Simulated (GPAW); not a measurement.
Something may be wrong with this GPAW 26.7.0 calculation of InAgSe2.

File run.py:

```python
from ase.dft.bandgap import bandgap
from ase.io import read, write
from ase.units import GPa
from gpaw import GPAW, PW

atoms = read('InAgSe2.xyz')

calc = GPAW(mode=PW(600),
            xc='MGGA_X_TPSS+MGGA_C_TPSS',
            kpts={'size': (3, 3, 3), 'gamma': True},
            occupations={'name': 'fermi-dirac', 'width': 0.05},
            nbands=68,
            convergence={'density': 1e-05, 'energy': 1e-05},
            eigensolver='davidson',
            maxiter=50,
            smearing=1,
            txt='gpaw.txt')
atoms.calc = calc
energy = atoms.get_potential_energy()
forces = atoms.get_forces()
stress = atoms.get_stress()
calc.write('gs.gpw')
write('result.traj', atoms)
print(f'Energy: {energy:.6f} eV')
print('Forces (eV/A):')
print(forces.round(4))
print('Stress (GPa):', (stress / GPa).round(3))
print('Fermi level:', round(calc.get_fermi_level(), 4), 'eV')
print(f'Gap: {bandgap(calc)[0]:.4f} eV, direct: {bandgap(calc, direct=True)[0]:.4f} eV')
```

The input InAgSe2.xyz:

```xyz
8
Lattice="-3.0450000000 3.0450000000 5.8350000000 3.0450000000 -3.0450000000 5.8350000000 3.0450000000 3.0450000000 -5.8350000000" Properties=species:S:1:pos:R:3 pbc="T T T"
In     3.0450000000      0.0000000000      2.9175000000
In     0.0000000000      0.0000000000      5.8350000000
Ag     0.0000000000      3.0450000000      2.9175000000
Ag     0.0000000000      0.0000000000      0.0000000000
Se     1.5225000000     -1.5225000000      4.3762500000
Se     1.5225000000      1.5225000000      7.2937500000
Se    -1.5225000000      1.5225000000      4.3762500000
Se     1.5225000000      1.5225000000      1.4587500000
```

Potentials or basis: GPAW PAW data sets (gpaw-data 1.2.1), pw.

The run is started by

```bash
$ OMP_NUM_THREADS=1 python run.py
```

gpaw.txt:

```text
Traceback (most recent call last):
  File "run.py", line 8, in <module>
  File "__init__.py", line 240, in GPAW
TypeError: GPAW() got an unexpected keyword argument 'smearing'
```

Question: What happened, and what is wrong with the input?

Answer: The input was rejected before any iteration. The input holds a flaw that was put in on purpose: keyword that the code doesn't know (smearing = 1).

Time and hardware: the TPSS single point behind this (8 atoms in its input) lasted 0.78 s of wall time on one thread of Arm Neoverse V1. The host was shared, so the time is rough.
